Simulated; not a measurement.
## BCl₃: ³⁵Cl nuclear quadrupole resonance

Cell: a structure deposited in the COD whose atoms were relaxed with PBE, the cell held.

```cif
data_BCl3
_symmetry_space_group_name_H-M 'P6_3/m'
_symmetry_Int_Tables_number 176
_cell_length_a 6.0800
_cell_length_b 6.0800
_cell_length_c 6.5500
_cell_angle_alpha 90.000
_cell_angle_beta 90.000
_cell_angle_gamma 120.000
loop_
_atom_site_label
_atom_site_type_symbol
_atom_site_symmetry_multiplicity
_atom_site_Wyckoff_symbol
_atom_site_fract_x
_atom_site_fract_y
_atom_site_fract_z
B B 2 c 0.3333 0.6667 0.2500
Cl Cl 6 h 0.0566 0.3706 0.2500
```

One atom of each set is listed.

Level of theory: DFT, PBE, plane waves and PAW, scalar-relativistic, 420 eV cutoff, Γ-centred 6×6×5 k-points, Fermi–Dirac smearing 0.01 eV.

³⁵Cl: I = 3/2, Q = -81.12 mb (year-2017 value). Static lattice, zero field.

Task: Predict the zero-field ³⁵Cl lines of each site.

Result: For I = 3/2 there is one line, ν = (|C_Q|/2)(1 + η²/3)^½.

| site | atoms | V_zz (10²¹ V/m²) | C_Q (MHz) | η | line frequencies (MHz) |
| --- | --- | --- | --- | --- | --- |
| Cl | 6 | 21.1 | -41.5 | 0.58 | 21.9 |

Task: And for 37Cl (I = 3/2, Q = -63.93 mb) on Cl?

Result: C_Q scales with Q to -32.7 MHz, with lines at 17.2 MHz.

At Cl V_zz points along its bond to B (within 1°).

The relaxation (5 steps) took 97 s of wall time (96 s of CPU time) and 0.49 GiB at its peak, on 1 thread of Arm Neoverse N1 (aarch64; 36 cores open to the job, memory cap 3.0 GiB, no GPU), a shared host with a load of 0.9 a core.
